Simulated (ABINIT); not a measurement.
# SiRu (P2_13) in ABINIT: further runs

One crystal, SiRu, is run at these levels: PBE, LDA, PBEsol, r2SCAN; tasks: band structure.

Everything below comes from runs of ABINIT 10.8.3 (patched build). Logs are shortened: lines on timing, memory, paths and dates and some standing lists are left out, and cuts for length are marked. The log counts tension as positive stress, the text compression.

## Step 1: The structure

Symmetry: P2_13, No. 198, cubic system. The conventional cell has a = 4.709 Å, b = 4.709 Å, c = 4.709 Å, α = 90.00°, β = 90.00°, γ = 90.00°. Around Ru (site symmetry 3) lie 7 Si at 2.38 to 2.70 Å. Si (site symmetry 3) has 7 Ru at 2.38 to 2.70 Å as nearest neighbours.

The cell comes from a database or a generator and needn't be the stable form of this composition.

## Step 2: Band structure, PBE

File run.abi:

```
ndtset 2

pp_dirpath "./"
pseudos "Ru.GGA_PBE-JTH.xml, Si.GGA_PBE-JTH.xml"

acell 4.70859538 4.70859538 4.70859538 Angstrom
rprim
     1.0000000000     0.0000000000     0.0000000000
     0.0000000000     1.0000000000     0.0000000000
     0.0000000000     0.0000000000     1.0000000000
ntypat 2
znucl 44 14
natom 8
typat 1 1 1 1 2 2 2 2
xred
     0.1294055100     0.1294055100     0.1294055100
     0.3705944900     0.8705944900     0.6294055100
     0.6294055100     0.3705944900     0.8705944900
     0.8705944900     0.6294055100     0.3705944900
     0.8375777300     0.8375777300     0.8375777300
     0.6624222700     0.1624222700     0.3375777300
     0.3375777300     0.6624222700     0.1624222700
     0.1624222700     0.3375777300     0.6624222700

ecut 15.0
pawecutdg 30.0
pawxcdev 0

ixc 11

occopt 3
tsmear 0.05 eV

nstep 100

iomode 3
prtwf 0
prteig 0
prtebands 0
prtden1 1
prtvha1 1
prtvclmb1 1
prtpot1 1

kptopt1 1
ngkpt1 6 6 6
nshiftk1 1
shiftk1 0.0 0.0 0.0
nband1 48
tolvrs1 1.0e-9

iscf2 -2
getden2 1
nband2 54
nbdbuf2 4
tolwfr2 1.0e-11
kptopt2 -5
ndivsm2 5
prteig2 1
kptbounds2
     0.0000000000     0.0000000000     0.0000000000
     0.0000000000     0.5000000000     0.0000000000
     0.5000000000     0.5000000000     0.0000000000
     0.0000000000     0.0000000000     0.0000000000
     0.5000000000     0.5000000000     0.5000000000
     0.0000000000     0.5000000000     0.0000000000
```

Potentials or basis: JTH PAW PBE v2.0.

Run with:

```console
abinit run.abi > log 2>&1
```

run.abo:

```text
.Version 10.8.3 of ABINIT
 DATASET    1 : space group P2_1 3 (#198); Bravais cP (primitive cubic)
================================================================================
 Values of the parameters that define the memory need for DATASET  1.
     intxc =       0    ionmov =       0      iscf =      17    lmnmax =      18
     lnmax =       6     mgfft =      32  mpssoang =       3    mqgrid =    3001
     natom =       8  nloc_mem =       2    nspden =       1   nspinor =       1
    nsppol =       1      nsym =      12    n1xccc =       1    ntypat =       2
    occopt =       3   xclevel =       2
       mpw =        1980          nfft =       32768          nkpt =          24
 PAW method is used; the additional fine FFT grid is defined by:
   mgfftf=        45    nfftf =     91125
================================================================================
================================================================================

 DATASET    2 : space group P2_1 3 (#198); Bravais cP (primitive cubic)
================================================================================
 Values of the parameters that define the memory need for DATASET  2.
     intxc =       0    ionmov =       0      iscf =      -2    lmnmax =      18
     lnmax =       6     mgfft =      32  mpssoang =       3    mqgrid =    3001
     natom =       8  nloc_mem =       2    nspden =       1   nspinor =       1
    nsppol =       1      nsym =      12    n1xccc =       1    ntypat =       2
    occopt =       3   xclevel =       2
       mpw =        1965          nfft =       32768          nkpt =          34
 PAW method is used; the additional fine FFT grid is defined by:
   mgfftf=        45    nfftf =     91125
================================================================================
================================================================================

--------------------------------------------------------------------------------
------------- Echo of variables that govern the present computation ------------
--------------------------------------------------------------------------------
 -outvars: echo values of preprocessed input variables --------
            acell      8.8979557059E+00  8.8979557059E+00  8.8979557059E+00 Bohr
              amu      1.01070000E+02  2.80855000E+01
             ecut      1.50000000E+01 Hartree
           getden1          0
           getden2          1
             iscf1         17
             iscf2         -2
              ixc          11
           jdtset        1    2
           kptopt1          1
           kptopt2         -5
         kptrlatt        6    0    0      0    6    0      0    0    6
          kptrlen1     5.33877342E+01
          kptrlen2     3.00000000E+01
            natom           8
            nband1         48
            nband2         54
           nbdbuf1          0
           nbdbuf2          4
           ndtset           2
           ndivsm1          0
           ndivsm2          5
            ngfft          32      32      32
          ngfftdg          45      45      45
             nkpt1         24
             nkpt2         34
            nstep         100
             nsym          12
           ntypat           2
           occopt           3
        pawecutdg      3.00000000E+01 Hartree
         pawxcdev           0
        prtebands           0
           prteig1          0
           prteig2          1
           prtpot1          1
           prtpot2          0
         prtvclmb1          1
         prtvclmb2          0
           prtvha1          1
           prtvha2          0
            prtwf           0
           shiftk1     0.00000000E+00  0.00000000E+00  0.00000000E+00
           shiftk2     5.00000000E-01  5.00000000E-01  5.00000000E-01
          spgroup         198
           tolvrs1     1.00000000E-09
           tolvrs2     0.00000000E+00
           tolwfr1     0.00000000E+00
           tolwfr2     1.00000000E-11
[... 940 lines left out ...]
- [  0.0000000,   8.8979557,   0.0000000, ]
- [  0.0000000,   0.0000000,   8.8979557, ]
lattice_lengths: [   8.89796,    8.89796,    8.89796, ]
lattice_angles: [ 90.000,  90.000,  90.000, ] # degrees, (23, 13, 12)
lattice_volume:   7.0448333E+02
convergence: {deltae:  0.000E+00, res2:  0.000E+00, residm:  1.000E-11, diffor:  0.000E+00, }
etotal    :  -3.98901559E+02
entropy   :   0.00000000E+00
fermie    :   4.69209580E-01
cartesian_stress_tensor: null
pressure_GPa: null
xred      :
- [  1.2941E-01,   1.2941E-01,   1.2941E-01, Ru]
- [  3.7059E-01,   8.7059E-01,   6.2941E-01, Ru]
- [  6.2941E-01,   3.7059E-01,   8.7059E-01, Ru]
- [  8.7059E-01,   6.2941E-01,   3.7059E-01, Ru]
- [  8.3758E-01,   8.3758E-01,   8.3758E-01, Si]
- [  6.6242E-01,   1.6242E-01,   3.3758E-01, Si]
- [  3.3758E-01,   6.6242E-01,   1.6242E-01, Si]
- [  1.6242E-01,   3.3758E-01,   6.6242E-01, Si]
cartesian_forces: null
force_length_stats: {min: null, max: null, mean: null, }
...

 Integrated electronic density in atomic spheres:
 ------------------------------------------------
 Atom  Sphere_radius  Integrated_density
    1        2.21047         13.84021012
    2        2.21047         13.84634562
    3        2.21047         13.84634562
    4        2.21047         13.84634562
    5        1.90945          1.55303175
    6        1.90945          1.55612478
    7        1.90945          1.55612478
    8        1.90945          1.55612478

================================================================================

 ----iterations are completed or convergence reached----

 Mean square residual over all n,k,spin=   74.305E-13; max=  99.995E-13
 reduced coordinates (array xred) for    8 atoms
       0.129405510000      0.129405510000      0.129405510000
       0.370594490000      0.870594490000      0.629405510000
       0.629405510000      0.370594490000      0.870594490000
       0.870594490000      0.629405510000      0.370594490000
       0.837577730000      0.837577730000      0.837577730000
       0.662422270000      0.162422270000      0.337577730000
       0.337577730000      0.662422270000      0.162422270000
       0.162422270000      0.337577730000      0.662422270000

 cartesian coordinates (angstrom) at end:
    1      0.60931818653254     0.60931818653254     0.60931818653254
    2      1.74497950346746     4.09927719346746     2.96361587653254
    3      2.96361587653254     1.74497950346746     4.09927719346746
    4      4.09927719346746     2.96361587653254     1.74497950346746
    5      3.94381462986889     3.94381462986889     3.94381462986889
    6      3.11907844013111     0.76478075013111     1.58951693986889
    7      1.58951693986889     3.11907844013111     0.76478075013111
    8      0.76478075013111     1.58951693986889     3.11907844013111
 length scales=  8.897955705915  8.897955705915  8.897955705915 bohr
              =  4.708595380000  4.708595380000  4.708595380000 angstroms
 Eigenvalues (hartree) for nkpt=  34  k points:
 kpt#   1, nband= 54, wtk=  1.00000, kpt=  0.0000  0.0000  0.0000 (reduced coord)
  -2.20553   -2.20370   -2.20370   -2.20370   -1.11253   -1.11253   -1.11253   -1.10598
  -1.10547   -1.10547   -1.10547   -1.09968   -1.09968   -1.09739   -1.09739   -1.09739
   0.00654    0.15851    0.15851    0.15851    0.26698    0.26698    0.26698    0.29677
   0.30003    0.30003    0.30003    0.33049    0.33049    0.33049    0.33057    0.33057
   0.37828    0.37828    0.37828    0.44840    0.44840    0.44840    0.45478    0.45478
   0.50390    0.50390    0.50390    0.58181    0.58181    0.58181    0.63055    0.63055
   0.66325    0.66325    0.66325    0.67602    0.72935    0.72935
 kpt#   2, nband= 54, wtk=  1.00000, kpt=  0.0000  0.1000  0.0000 (reduced coord)
  -2.20549   -2.20386   -2.20369   -2.20358   -1.11305   -1.11259   -1.11187   -1.10621
  -1.10614   -1.10558   -1.10458   -1.09965   -1.09953   -1.09755   -1.09750   -1.09729
   0.00921    0.14494    0.15896    0.16999    0.25091    0.26912    0.27904    0.29272
   0.29297    0.30084    0.31211    0.32694    0.32789    0.33100    0.33389    0.33459
   0.37143    0.37964    0.38560    0.43906    0.44206    0.45320    0.45467    0.45986
   0.49486    0.50209    0.51400    0.57486    0.58072    0.58652    0.62373    0.63092
   0.65825    0.65862    0.66557    0.68773    0.70368    0.72407
 kpt#   3, nband= 54, wtk=  1.00000, kpt=  0.0000  0.2000  0.0000 (reduced coord)
[... 241 lines left out ...]
  -1.10693   -1.10692   -1.10081   -1.10081   -1.09837   -1.09837   -1.09758   -1.09758
   0.06873    0.06874    0.17123    0.17124    0.24133    0.24134    0.28839    0.28839
   0.30449    0.30449    0.32671    0.32671    0.33628    0.33628    0.35533    0.35534
   0.37122    0.37122    0.39039    0.39039    0.43014    0.43014    0.45949    0.45950
   0.47735    0.47735    0.55140    0.55140    0.57085    0.57085    0.62843    0.62843
   0.65946    0.65946    0.67476    0.67476    0.71989    0.71989
 kpt#  34, nband= 54, wtk=  1.00000, kpt=  0.0000  0.5000  0.0000 (reduced coord)
  -2.20480   -2.20480   -2.20351   -2.20351   -1.11348   -1.11348   -1.10865   -1.10865
  -1.10692   -1.10692   -1.10058   -1.10057   -1.09838   -1.09837   -1.09781   -1.09781
   0.06655    0.06655    0.17315    0.17315    0.24197    0.24197    0.29134    0.29134
   0.30416    0.30416    0.32745    0.32745    0.33318    0.33318    0.35565    0.35566
   0.36999    0.36999    0.38954    0.38955    0.43307    0.43307    0.46096    0.46096
   0.47714    0.47714    0.55026    0.55026    0.56859    0.56859    0.64758    0.64758
   0.65420    0.65420    0.67259    0.67259    0.70958    0.70958

== END DATASET(S) ==============================================================
================================================================================

 -outvars: echo values of variables after computation  --------
            acell      8.8979557059E+00  8.8979557059E+00  8.8979557059E+00 Bohr
           etotal1    -3.9890155929E+02
            fcart1     1.2801863930E-03  1.2801863930E-03  1.2801863930E-03
                      -1.2801863930E-03 -1.2801863930E-03  1.2801863930E-03
                       1.2801863930E-03 -1.2801863930E-03 -1.2801863930E-03
                      -1.2801863930E-03  1.2801863930E-03 -1.2801863930E-03
                       7.9876349461E-04  7.9876349461E-04  7.9876349461E-04
                      -7.9876349461E-04 -7.9876349461E-04  7.9876349461E-04
                       7.9876349461E-04 -7.9876349461E-04 -7.9876349461E-04
                      -7.9876349461E-04  7.9876349461E-04 -7.9876349461E-04
           strten1    -1.4821866790E-04 -1.4821866790E-04 -1.4821866790E-04
                       0.0000000000E+00  0.0000000000E+00  0.0000000000E+00
           xangst      6.0931818653E-01  6.0931818653E-01  6.0931818653E-01
                       1.7449795035E+00  4.0992771935E+00  2.9636158765E+00
                       2.9636158765E+00  1.7449795035E+00  4.0992771935E+00
                       4.0992771935E+00  2.9636158765E+00  1.7449795035E+00
                       3.9438146299E+00  3.9438146299E+00  3.9438146299E+00
                       3.1190784401E+00  7.6478075013E-01  1.5895169399E+00
                       1.5895169399E+00  3.1190784401E+00  7.6478075013E-01
                       7.6478075013E-01  1.5895169399E+00  3.1190784401E+00
             xred      1.2940551000E-01  1.2940551000E-01  1.2940551000E-01
                       3.7059449000E-01  8.7059449000E-01  6.2940551000E-01
                       6.2940551000E-01  3.7059449000E-01  8.7059449000E-01
                       8.7059449000E-01  6.2940551000E-01  3.7059449000E-01
                       8.3757773000E-01  8.3757773000E-01  8.3757773000E-01
                       6.6242227000E-01  1.6242227000E-01  3.3757773000E-01
                       3.3757773000E-01  6.6242227000E-01  1.6242227000E-01
                       1.6242227000E-01  3.3757773000E-01  6.6242227000E-01
 Calculation completed.
```

Run time: 9.9 min. Hardware: 1 thread of Arm Neoverse V2, shared host; peak memory 0.2 GiB.

What came out:

| Property | Result |
| --- | --- |
| Free energy | -10854.6644 eV |
| Pressure | 4.4 GPa |
| Largest force | 0.114 eV/Å |
| Band gap on the k mesh | 0.26 eV, indirect (least direct gap 0.32 eV) |
| Band gap along the path | 0.23 eV, indirect (least direct gap 0.37 eV) |
| Valence electrons inside the program's atomic spheres | Ru 13.84, 13.85; Si 1.55, 1.56 |

Forces on the atoms (eV/Å):
```
Ru   0.066  0.066  0.066
Ru  -0.066 -0.066  0.066
Ru   0.066 -0.066 -0.066
Ru  -0.066  0.066 -0.066
Si   0.041  0.041  0.041
Si  -0.041 -0.041  0.041
Si   0.041 -0.041 -0.041
Si  -0.041  0.041 -0.041
```

Levels at the corners of the path, in eV from the valence-band top:
```tsv
point	band 37	band 38	band 39	band 40	band 41	band 42	band 43	band 44
Γ	-0.49	-0.49	-0.31	-0.31	1.02	1.02	1.02	3.14
X	-0.90	-0.90	-0.14	-0.14	0.30	0.30	2.29	2.29
M	-1.67	-1.67	-0.85	-0.85	1.05	1.05	1.50	1.50
Γ	-0.49	-0.49	-0.31	-0.31	1.02	1.02	1.02	3.14
R	-1.07	-1.07	-1.07	-1.07	0.69	0.69	0.69	0.69
X	-0.90	-0.90	-0.14	-0.14	0.30	0.30	2.29	2.29
```

[end of part 1 of 2]
